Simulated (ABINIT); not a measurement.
ScF3:

```
CELL_PARAMETERS angstrom
4.01245 0.00000 0.00000
0.00000 4.01245 0.00000
0.00000 0.00000 4.01245
ATOMIC_POSITIONS crystal
Sc 0.00000 0.00000 0.00000
F 0.00000 0.00000 0.50000
F 0.00000 0.50000 0.00000
F 0.50000 0.00000 0.00000
```

```yaml
Program: ABINIT 10.8.3 (patched build)
Task: relaxation of cell and atoms
Functional: PBE
Potentials_or_basis: PseudoDojo NC SR PBE v0.4.1 standard
Cutoff: 1143 eV
k_mesh: 5 × 5 × 5
Occupations: fermi-dirac, width 0.05 eV
Spin: no spin polarisation
```

At the start: pressure 3.4 GPa; volume 16.15 Å³/atom.

**Question.** Where does the relaxation end?

**Answer.** Over 4 steps the energy falls by 6.0 meV/atom and the volume is 16.73 Å³/atom (+3.6 %); space group Pm-3m (No. 221, to 0.05 Å).

The path:
```csv
step,energy change (eV),largest force (eV/Å),pressure (GPa),volume (Å³)
1,0.0000,0.0000,3.41,64.60
2,-0.0121,0.0000,2.35,65.28
3,-0.0239,0.0000,0.10,66.84
4,-0.0239,0.0000,0.00,66.91
```

Final structure:
```
CELL_PARAMETERS angstrom
4.05973 0.00000 0.00000
0.00000 4.05973 0.00000
0.00000 0.00000 4.05973
ATOMIC_POSITIONS crystal
Sc 0.00000 0.00000 0.00000
F 0.00000 0.00000 0.50000
F 0.00000 0.50000 0.00000
F 0.50000 0.00000 0.00000
```

The PBE cell relaxation behind this (4 atoms in its input) took 99 s of wall time on 4 MPI ranks of Arm Neoverse N1. Launch command: `mpirun --bind-to none -np 4 abinit run.abi > log 2>&1`. The host was shared with other jobs, which can slow a run.
